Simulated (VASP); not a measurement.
Runs of VASP 6.6.1 on TaCuN2. The structure is trigonal, space group R-3m (No. 166). The conventional cell has a = 3.136 Å, b = 3.136 Å, c = 17.438 Å, α = 90.00°, β = 90.00°, γ = 120.00°. Around Ta (site symmetry -3m) lie 6 N at 1.99 Å. Cu (site symmetry -3m) has 2 N at 2.08 Å as nearest neighbours. N (site symmetry 3m) is surrounded by 3 Ta at 1.99 Å and 1 Cu at 2.08 Å. 

```tsv
spin	U	fixed moment (μB)	gap on the mesh (eV)	pressure (GPa)	moment (μB)	largest force (eV/Å)
collinear, ferromagnetic start	Cu d U = 5 eV, Ta d U = 5 eV	3	-	31.6	3.00	4.90
collinear, random start	Cu d U = 5 eV, Ta d U = 5 eV	-	1.35	22.4	0.00	6.94
collinear, ferromagnetic start	Cu d U = 5 eV, Ta d U = 5 eV	-	1.35	22.4	0.00	6.94
collinear, ferromagnetic start	Cu d U = 4 eV, Ta d U = 4 eV	-	1.28	(a)	0.00	6.83
```

Alike in all rows: task single point; level LDA+U; potentials or basis VASP PAW LDA potentials, release 64 (Ta_pv, Cu, N); cell as given; k mesh 7 × 7 × 7; cutoff (eV) 520; smearing gaussian 0.05 eV.

Question: Estimate the missing entries.

Answer: (a) 20.6.

Caveats: forces of over 1 eV/Å show positions far from the minimum, so gaps and moduli don't describe the material at rest; spin-orbit coupling is left out, which moves the levels of the heavy elements (some runs); an odd mesh through Γ misses points on the zone boundary, where band edges often lie (some runs); the moment is held away from its start (some runs); the pressure on the cell as given is tens of GPa (some runs); the total moment is fixed, so each spin has its own Fermi level (some runs); a cell with one magnetic atom can't hold antiferromagnetic order, which such compounds often take (some runs).

A k mesh can miss the band edges, and the runs leave out spin-orbit coupling on Ta.

Run times: 4 timed runs behind this (LDA+U single point; inputs of 4 atoms) took 6.2 to 13 min of wall time each, on one MPI rank of AMD EPYC 7R43 (Zen 3). Launch command: `mpirun -np 1 vasp_std > vasp.out`. The hosts were shared, so the times are rough.
